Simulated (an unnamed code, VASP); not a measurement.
## One calculation of AlAs, two programs

File INCAR:

```
SYSTEM = AlAs
ALGO = Normal
EDIFF = 1E-7
ENCUT = 520
GGA = PS
ISIF = 2
ISMEAR = -1
IVDW = 13
LASPH = .True.
LCHARG = .False.
LREAL = .False.
LWAVE = .False.
NBANDS = 11
NELM = 100
PREC = Accurate
SIGMA = 0.05
```

File KPOINTS:

```
k-points
0
Gamma
  6 6 6
  0 0 0
```

File POSCAR:

```
AlAs
1.0
    0.0000000000      2.6484560000      2.6484560000
    2.6484560000      0.0000000000      2.6484560000
    2.6484560000      2.6484560000      0.0000000000
Al As
1 1
Direct
    0.5000000000      0.5000000000      0.5000000000
    0.0000000000      0.0000000000      0.0000000000
```

Input for the unnamed code:

```yaml
crystal:
  lattice:
    - [0.0, 2.648456, 2.648456]
    - [2.648456, 0.0, 2.648456]
    - [2.648456, 2.648456, 0.0]
  atoms:
    - { symbol: Al, position: [0.5, 0.5, 0.5] }
    - { symbol: As, position: [0.0, 0.0, 0.0] }
kpoints:
  mp_grid:
    grid: [6, 6, 6]
    shift: [0.0, 0.0, 0.0]
hamiltonian:
  xc: pbesol
  dispersion: d4
scf:
  occupations:
    method: fermi_dirac
    width: 0.05
output:
  eigenvalues: true
```

Measurements of this composition are mostly on another form, of space group No. 216.

Alike in both runs: task single point; functional PBEsol; dispersion D4; k mesh 6 × 6 × 6; occupations fermi-dirac, width 0.05 eV; no spin polarisation.

|  | VASP | unnamed code |
| --- | --- | --- |
| version | VASP 6.6.1 | unnamed code |
| potentials or method | VASP PAW PBE potentials, release 64 (Al, As) | plane waves, PAW |
| plane-wave cutoff (eV) | 520 | 420 |
| valence electrons in the cell | 8 | 18 |

VASP gave:

| Property | Result |
| --- | --- |
| gap on the k mesh at the Fermi level (eV) | none |
| dispersion energy (meV/atom) | -232.4 |

Q: What did the unnamed code give for the same quantities?

A: gap on the k mesh at the Fermi level (eV): none; dispersion energy (meV/atom): -232.6.

A gap of «none» marks a metal or a gap that the smearing closes. With one functional, cell and mesh, what is left measures potentials, basis and numerics. The two sets of potentials don't hold the same shells in valence.
